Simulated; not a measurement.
MnCuO2 (Crednerite):

```
Cu Mn O
1.0
     2.76500   -1.44200    0.00000
     2.76500    1.44200    0.00000
    -1.48671    0.00000    5.70755
Cu Mn O
1 1 2
Direct
  0.50000 0.50000 0.50000
  0.00000 0.00000 0.00000
  0.58400 0.58400 0.85700
  0.41600 0.41600 0.14300
```

| Quantity | Value |
| --- | --- |
| Program | unnamed code |
| Task | single point |
| Functional | PBEsol |
| Potentials or basis | built-in PAW |
| Cutoff | 420 eV (not typed: the program's choice for these potentials) |
| k mesh | 10 × 10 × 5 |
| Occupations | fermi-dirac, width 0.05 eV |
| Spin | collinear spin, ferromagnetic start |
| Starting moments | [0.6, 4.0, 0.0, 0.0] μB |

On this cell: pressure 14.0 GPa; largest force 5.966 eV/Å; net moment 3.77 μB per cell; site moments Cu +0.03; Mn +2.82; O +0.08 μB; band gap on the k mesh none (metal or under the smearing width).

The same run follows on a disturbed copy (atoms moved at random, drawn with an rms of 0.05 Å):

```xyz
4
Lattice="2.7650 -1.4420 0.0000 2.7650 1.4420 0.0000 -1.4867 0.0000 5.7075" Properties=species:S:1:pos:R:3 pbc="T T T"
Cu    2.0374   -0.0381    2.8938
Mn   -0.0218    0.0008   -0.0007
O     1.9647    0.0103    4.9065
O     2.1222    0.0404    0.8507
```

Task: What changes?

Result: The energy (extrapolated to zero smearing) moves by -3.1 meV/atom; pressure 14.2 GPa; largest force 6.155 eV/Å; net moment 3.81 μB per cell; site moments Cu +0.03; Mn +2.80; O +0.08, +0.09 μB; band gap on the k mesh none (metal or under the smearing width).

Forces in eV/Å, atoms in the order of the input:
```
Cu   0.010  0.208 -0.152
Mn   0.018  0.931 -0.057
O    2.682 -0.189 -5.235
O   -2.710 -0.950  5.445
```

Stress tensor (GPa, compression positive):
```
 13.22   1.10 -14.60
  1.10  24.22  -1.94
-14.60  -1.94   5.14
```

Caveats: the cell's inner coordinates are idealised or old, which leaves forces on the atoms; semilocal functionals often make such compounds metallic where correlation or magnetic order opens a gap, which also shifts bond lengths; only a ferromagnetic start was run, and an antiferromagnetic order may lie lower in energy; the PAW data sets come from PBE, with cores solved anew for the run's functional, which leaves a small shift of forces and pressure.

Of two timed runs behind this (PBEsol single point; inputs of 4 atoms), the shorter took 13 s of wall time and the longer 45 s, on 2 threads of Arm Neoverse V2. Launch command: `dft run input.yaml --threads 2 --pin off --max-ram 5632MiB --backend cpu --events-out ev --progress --plain --runs-dir out`. The hosts were shared, so the times are rough. The program was a development build.
